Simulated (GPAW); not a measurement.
Runs of GPAW 26.7.0 on MnPt. The structure is tetragonal, space group P4/mmm (No. 123). Conventional cell: a = 2.830 Å, b = 2.830 Å, c = 3.660 Å, α = 90.00°, β = 90.00°, γ = 90.00°. Around Pt (site symmetry 4/mmm) lie 8 Mn at 2.71 Å and 4 Pt at 2.83 Å. Around Mn (site symmetry 4/mmm) lie 8 Pt at 2.71 Å and 4 Mn at 2.83 Å. 

```tsv
task	level	spin	k mesh	smearing	band path	band points	spin axis theta (degrees)	spin axis phi (degrees)	gap on the mesh (eV)	pressure (GPa)	moment (μB)
single point	PBE	collinear, ferromagnetic start	9 × 9 × 7	gaussian 0.024 eV	-	-	-	-	none	4.4	4.11
band structure	r2SCAN	collinear, ferromagnetic start, SOC	7 × 7 × 5	fermi-dirac 0.05 eV	GXMGZRAZ,XR,MA	80	54.7	45	-	6.5	(a)
single point	PBE	collinear, ferromagnetic start	9 × 9 × 7	gaussian 0.022 eV	-	-	-	-	none	4.4	4.11
single point	PBE	collinear, ferromagnetic start	9 × 9 × 7	gaussian 0.018 eV	-	-	-	-	none	4.4	4.11
single point	PBE	collinear, ferromagnetic start	9 × 9 × 7	gaussian 0.014 eV	-	-	-	-	none	4.4	4.11
single point	PBE	collinear, ferromagnetic start	9 × 9 × 7	gaussian 0.021 eV	-	-	-	-	none	4.4	4.11
single point	PBE	collinear, ferromagnetic start	9 × 9 × 7	gaussian 0.019 eV	-	-	-	-	none	4.4	4.11
single point	PBE	collinear, ferromagnetic start	9 × 9 × 7	gaussian 0.026 eV	-	-	-	-	none	4.4	4.11
```

Alike in all rows: potentials or basis GPAW PAW data sets (gpaw-data 1.2.1), pw; cell as given; cutoff (eV) 600.

Question: Estimate the missing entries.

Answer: (a) 4.38.

Caveats: spin-orbit coupling was added after a scalar SCF, so levels and gaps hold it while energy, forces, pressure and moments don't (some runs); this program's spin-orbit splittings come out too wide for heavy elements (some runs); the PAW data sets were made with another functional, which shifts forces and pressure a little (some runs).

A k mesh can miss the band edges, and rows without SOC leave out spin-orbit coupling on Pt.

A gap of «none» marks a metal or a gap under the smearing width.

Wall times with 2 atoms in the input: PBE single point (7 runs), 59 to 76 s each; r2SCAN band structure, 3.4 min. They ran on one thread of Arm Neoverse V1 or Arm Neoverse V2. Each time covers all that its run computed. The hosts were shared with other jobs, which can slow a run.
